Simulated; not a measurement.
## Lattice vibrations of InSb at Γ at 16 GPa

Method: DFT PBEsol, scalar-relativistic, plane waves, PAW. Settings: 420 eV plane-wave cutoff, Γ-centred 12×12×12 mesh, fixed occupations. No spin polarisation. Phonons by linear response, acoustic sum rule imposed.

The cell, relaxed at 16 GPa:
```xyz
2
Lattice="0.0000 3.0285 3.0285 3.0285 0.0000 3.0285 3.0285 3.0285 0.0000" Properties=species:S:1:pos:R:3 pbc="T T T"
In    0.0000    0.0000    0.0000
Sb    4.5427    4.5427    4.5427
```

Spin–orbit coupling is left out, which matters for heavy elements. The real crystal has changed phase below this pressure. The run warned that the force constants aren't converged on this k mesh, so the frequencies and all that is formed from them are rough. The bands were filled as in an insulator; under compression the gap may have closed between mesh points.

**Question.** Is this structure stable against zone-centre distortions?

**Answer.** Yes, at Γ: no optical mode is imaginary. Strains and other wave vectors aren't tested by this run.

**Question.** List the optical modes at Γ (i marks imaginary ones).

**Answer.**
```
frequency (cm⁻¹) degeneracy IR intensity of the level ((D/Å)²/amu)
             231           3                                    3.63
```

Cost: 1 run of about 8.4 core-minutes, on Intel Xeon Processor @ 2.50GHz (Skylake/Cascade Lake) (shared hosts).